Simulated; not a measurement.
A (010) slab of As2Ru (Pnnm (No. 58)), 12 planes, outer planes As (top) and As (bottom), with 12 atoms (As8Ru4) in a surface cell of A = 16.504 Å², as cut from the bulk:

```xyz
12
Lattice="3.0102 0.0000 0.0000 0.0000 5.4829 0.0000 0.0000 0.0000 26.0378" Properties=species:S:1:pos:R:3 pbc="T T T"
As    1.5051    3.6788    7.5000
Ru    0.0000    0.0000    8.3397
As    1.5051    1.8041    9.1794
As    0.0000    4.5455   10.6195
Ru    1.5051    2.7415   11.4592
As    0.0000    0.9374   12.2988
As    1.5051    3.6788   13.7389
Ru    0.0000    0.0000   14.5786
As    1.5051    1.8041   15.4183
As    0.0000    4.5455   16.8584
Ru    1.5051    2.7415   17.6981
As    0.0000    0.9374   18.5378
```

These are results of DFT PBE, scalar-relativistic, plane waves, PAW, not measurements. Settings: cutoff 420 eV, Γ-centred mesh 11×7×1 on the computed 12-atom cell, Gaussian smearing of 0.05 eV; no spin polarisation.

Against the same 12 atoms in the bulk, the slab as cut lies 2.969 eV higher and the relaxed slab 2.650 eV higher.

Q: Work out the surface energy before and after relaxation.

A: The slab has two faces, so γ = (E_slab − N·E_bulk)/(2A), the mean of both. As cut: 2.969/(2 × 16.504) = 0.0899 eV/Å², and 1 eV/Å² = 16.02 J/m², so γ = 1.44 J/m². Relaxed: 2.650/(2 × 16.504) = 0.0803 eV/Å² = 1.29 J/m². Relaxation recovers 11 % of the cost of cutting.

Q: What is the ideal work of this cut, per area?

A: Griffith's ideal work is 2γ: 2.88 J/m² if the new faces stay rigid, 2.57 J/m² if they relax. Other cuts parallel to this plane can cost less. One thickness was run, 12 planes, so γ can still shift with it.

Wall-clock times, where recorded: PBE cell relaxation (6 atoms), 2.3 min on 2 threads of Arm Neoverse V2; PBE single point (12 atoms), 2.5 min on one thread (processor not recorded); PBE relaxation (12 atoms), 14 min on one thread (processor not recorded). The times give a sense of scale, and aren't a controlled comparison. Some hosts were shared with other jobs. The program was a development build.
